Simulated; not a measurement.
Free-standing sheet of ZrCl$_{2}$, relaxed with PBE+D3(BJ):

```xyz
3
Lattice="3.3764 0.0000 0.0000 -1.6882 2.9241 0.0000 0.0000 0.0000 32.8469" Properties=species:S:1:pos:R:3 pbc="T T F"
Cl    0.0000    1.9494   14.7042
Zr    1.6882    0.9747   16.4235
Cl    0.0000    1.9494   18.1427
```

These are results of an electronic-structure code, DFT PBE+D3(BJ), scalar-relativistic, plane waves, PAW, not measurements. Cutoff 420 eV; k points 9×9×1 on the computed 3-atom cell (Γ-centred); Gaussian smearing, width 0.02 eV; no spin polarisation. No periodic images along c.

| Item | Value |
| --- | --- |
| Band gap on the sampled k points | 0.96 eV |
| Least direct gap | 1.63 eV |
| Ionisation potential from the Kohn-Sham band edge | 4.01 eV |
| Electron affinity from the Kohn-Sham band edge | 3.05 eV |

Problem. What does PBE+D3(BJ) with spin-orbit coupling give at the same atoms (9×9×1 mesh, 420 eV)?

Solution. Band gap on the sampled k points 0.93 eV; least direct gap 1.61 eV; ionisation potential from the Kohn-Sham band edge 3.99 eV; electron affinity from the Kohn-Sham band edge 3.06 eV.

Problem. What does r2SCAN give at the same atoms (9×9×1 mesh, 500 eV)?

Solution. Band gap on the sampled k points 1.17 eV; least direct gap 1.80 eV; ionisation potential from the Kohn-Sham band edge 4.18 eV; electron affinity from the Kohn-Sham band edge 3.01 eV.

Wall time of the runs with 3 atoms in the input: r2SCAN single point, 28 s; PBE+D3(BJ) single point, 40 s; PBE+D3(BJ) single point with spin-orbit coupling, 2 min. They ran on one thread (processor not recorded). Each time covers all that its run computed. The program was a development build.
